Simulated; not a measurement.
# How Mg converges under different mixers and occupations

We look at Mg: the coordinates of a database entry, unrelaxed (space group P-1), with 3 atoms per cell. The cell is far larger than its atoms need, so the entry probably lacks atoms. Source: COD entry 8103640; the sample's temperature and pressure aren't taken into account, and it need not be the stable phase.

```
CELL_PARAMETERS angstrom
12.53610 0.00000 0.00000
-4.99134 12.34718 0.00000
-6.10299 -2.77243 11.84009
ATOMIC_POSITIONS crystal
Mg 0.50000 0.50000 0.50000
Mg 0.27430 0.52590 0.03160
Mg 0.72570 0.47410 0.96840
```

Numbers behind element symbols give the atom's place in this list.

All numbers below come from DFT, PBE, PAW, plane waves, scalar-relativistic.

```json
{"Plane-wave cutoff": "420 eV", "k-point mesh": "3×3×3 (Γ-centred)", "Occupations": "Fermi–Dirac smearing, 0.1 eV", "Valence electrons": "30", "Spin": "off"}
```

The starting density is a sum of atomic densities corrected by a trained network, so it is already close to self-consistency.

Gaps of semilocal functionals run low against measured ones.

The run was started with:
```sh
dft run input.yaml --threads 2 --pin off --max-ram 5120MiB --backend cpu --events-out ev --progress --plain --runs-dir out
```

Machine: 2 threads of Arm Neoverse V2, with other jobs on the host.

One run per row. The search for lower states is off throughout, and rows that name a mixer don't switch to direct minimisation unless they say so. “A, then B” is a new run with the settings A changed by B. Counts include iterations that the program adds to test a close or to solve more bands, and some failed runs stop two short of their limit.

| settings | iteration limit | outcome | wall time (s) | result against the default run |
| --- | --- | --- | --- | --- |
| default SCF settings | default | converged in 6 iterations | 18 | reference |
| k-point mesh 2x2x2 | 50 | converged in 6 iterations | 6.8 | free energy unchanged |
| Anderson, β 0.2, history 8, no preconditioner | 50 | converged in 6 iterations | 9.5 | the same free energy |
| MSR1 mixing, preconditioner Resta | 50 | converged in 6 iterations | 11 | the same free energy |
| Broyden, β 0.3, history 8, no preconditioner | 50 | converged in 5 iterations | 9.7 | the same free energy |
| Methfessel–Paxton smearing, width 0.5 eV | 50 | converged in 7 iterations | 23 | free energy unchanged, zero-width estimate shifted by -0.1 meV/atom |
| Broyden, β 0.3, history 2, no preconditioner | 50 | converged in 5 iterations | 9.7 | the same free energy |
| Broyden, β 0.5, preconditioner Kerker scaled by the density of states | 50 | converged in 5 iterations | 9.6 | the same free energy |
| linear mixing, β 0.05, no preconditioner | 50 | not converged after 50 iterations | 37 | slow |
| linear mixing, β 0.05, no preconditioner, then iteration limit raised to 200 | 200 | converged in 81 iterations | 61 | the same free energy |
| linear mixing, β 0.05, no preconditioner, then mixing history raised to 8 | 50 | converged in 8 iterations | 11 | the same free energy |
| linear mixing, β 0.05, no preconditioner, then Kerker preconditioner added | 50 | not converged after 50 iterations | 34 | slow |
| Anderson, β 0.02, history 2, no preconditioner | 50 | converged in 13 iterations | 15 | the same free energy |

With the default settings (MSR1 mixing, preconditioner Resta) the run converges, with a gap of 2.77 eV on the k-mesh. At the default threshold and band count the same state takes 5 iterations at best (“Broyden, β 0.3, history 8, no preconditioner”) and 81 at worst (“linear mixing, β 0.05, no preconditioner, then iteration limit raised to 200”). 2 of 13 runs gave no result.
